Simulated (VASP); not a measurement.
## Nb4N3 in VASP: convergence with SIGMA

Input of the first run (SIGMA 0.3 eV); the others differ in this setting and in those tied to it:

The input INCAR:

```
  PREC = Accurate
  ENCUT = 520
  EDIFF = 1E-7
  ISMEAR = -1
  SIGMA = 0.3
  LREAL = False
  LASPH = True
  NELM = 80
  ALGO = Normal
  ISIF = 2
  LWAVE = False
  LCHARG = False
  GGA = PE
  NBANDS = 42
```

The input KPOINTS:

```
Automatic mesh
0
Gamma
  9 9 9
```

POSCAR

```
Nb4N3
1.0
   -2.2146050000      2.2146050000      4.3559040000
    2.2146050000     -2.2146050000      4.3559040000
    2.2146050000      2.2146050000     -4.3559040000
Nb N
4 3
Direct
    0.5000000000      0.0000000000      0.5000000000
    0.2538780000      0.2538780000      0.0000000000
    0.7461220000      0.7461220000      0.0000000000
    0.0000000000      0.5000000000      0.5000000000
    0.0000000000      0.0000000000      0.0000000000
    0.7500000000      0.2500000000      0.5000000000
    0.2500000000      0.7500000000      0.5000000000
```

Potentials or basis: VASP PAW PBE potentials, release 64 (Nb_sv, N).

Launch:

```bash
$ cat potpaw_PBE.64/Nb_sv/POTCAR potpaw_PBE.64/N/POTCAR > POTCAR
$ mpirun -np 1 vasp_std > vasp.out
```

The cell comes from a database or a generator and needn't be the stable form of this composition.

Hardware: 1 thread of Intel(R) Xeon(R) Platinum 8559C (Emerald Rapids), on a shared host.

Question: The values tried are 0.3 eV, 0.2 eV, 0.15 eV, 0.1 eV, 0.05 eV, 0.02 eV, 0.01 eV, loosest first. From which on does the pressure stay within 0.1 GPa of the tightest run that finished?

Answer: From 0.1 eV on.

```
  SIGMA  energy less the tightest run, at zero smearing (meV/atom)  pressure (GPa)  largest force (eV/Å)  SCF cycles  CPU time (s)  peak memory (GiB)
 0.3 eV                                                       4.97           -4.31                 0.112          28           440               0.37
 0.2 eV                                                       1.25           -5.07                 0.078          17           310               0.36
0.15 eV                                                       0.57           -5.30                 0.063          17           310               0.36
 0.1 eV                                                       0.31           -5.45                 0.049          18           340               0.36
0.05 eV                                                       0.06           -5.53                 0.025          18           330               0.37
0.02 eV                                                       0.00           -5.54                 0.000          18           330               0.37
0.01 eV                                                       0.00           -5.54                 0.007          17           320               0.36
```

Against the tightest run, the energy stays within 1 meV/atom from 0.15 eV on. Not settled before the last step: the largest force (to 0.005 eV/Å). Narrower smearing needs a denser k mesh, so at a fixed mesh the narrowest width isn't the most accurate. The tightest run that finished is the yardstick and may itself not be fully converged.
